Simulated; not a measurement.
¹⁷O NMR of the central transition in Li3BePCO7

Cell: a Materials Project structure (computed, not necessarily an observed phase), taken as it stands.

```
CELL_PARAMETERS angstrom
4.78967 0.00000 0.00000
0.00000 6.84459 0.00000
-0.01879 0.00000 8.15485
ATOMIC_POSITIONS crystal
Li 0.05224 0.51921 0.02040
Li 0.42305 0.22631 0.81862
Li 0.45669 0.39298 0.46066
Li 0.54331 0.89298 0.53934
Li 0.57695 0.72631 0.18138
Li 0.94776 0.01921 0.97960
Be 0.01627 0.68871 0.69908
Be 0.98373 0.18871 0.30092
P 0.95956 0.25835 0.65379
P 0.04044 0.75835 0.34621
C 0.50537 0.73341 0.85077
C 0.49463 0.23341 0.14923
O 0.38233 0.68941 0.98584
O 0.77855 0.75834 0.84947
O 0.08274 0.10213 0.76717
O 0.04457 0.45680 0.73695
O 0.36023 0.75731 0.71848
O 0.64263 0.23715 0.63163
O 0.09610 0.25450 0.47853
O 0.90390 0.75450 0.52147
O 0.35736 0.73715 0.36837
O 0.63977 0.25731 0.28152
O 0.95543 0.95680 0.26305
O 0.91726 0.60213 0.23283
O 0.22145 0.25834 0.15052
O 0.61767 0.18941 0.01416
```

Sites (sets of like atoms) are named by element and the number of their first atom in this list.

The numbers come from a DFT calculation (PBE, plane waves and PAW, scalar-relativistic, 420 eV cutoff, Γ-centred 5×4×3 k-points, Fermi–Dirac smearing 0.02 eV).

¹⁷O has I = 5/2 and Q = -25.58 mb (Pyykkö 2018); at 28.2 T its Larmor frequency is ν₀ = 162.8 MHz. Only the quadrupole interaction is simulated: positions count from each site's isotropic chemical shift, and J coupling is left out, as are shift anisotropy and dipolar coupling, which fast spinning averages.

Q: Simulate the second-order pattern (fast magic-angle spinning, Gaussian broadening 0.2 kHz) of site O16 (1 P at 1.57 Å, 1 Be at 1.62 Å, angle 138°; also 3 Li at 2.35–3.03 Å).

A: The calculation gives C_Q = -5.82 MHz and η = 0.21, so ν_Q = 0.873 MHz and the centre of gravity lies at -7.77 ppm (-1.27 kHz).

```
offset (kHz)  height
      -3.282       0
      -3.180       3
      -3.077       6
      -2.975       8
      -2.872       8
      -2.770       8
      -2.667       9
      -2.565       9
      -2.462       9
      -2.360      10
      -2.258      14
      -2.155      29
      -2.053      50
      -1.950      69
      -1.848      86
      -1.745      84
      -1.643      71
      -1.540      63
      -1.438      60
      -1.335      58
      -1.233      58
      -1.130      60
      -1.028      63
      -0.926      68
      -0.823      78
      -0.721      95
      -0.618     100
      -0.516      85
      -0.413      67
      -0.311      42
      -0.208      13
      -0.106       2
```

The largest force is 0.4 eV/Å, so the atoms aren't at the calculated equilibrium and relaxing them would move these values.

The run took 1.8 min of wall time (1.8 min of CPU time) and 0.71 GiB at its peak, on 1 thread of Arm Neoverse V1 (aarch64; 8 cores open to the job, memory cap 2.5 GiB, no GPU), a shared host with a load of 0.4 a core.
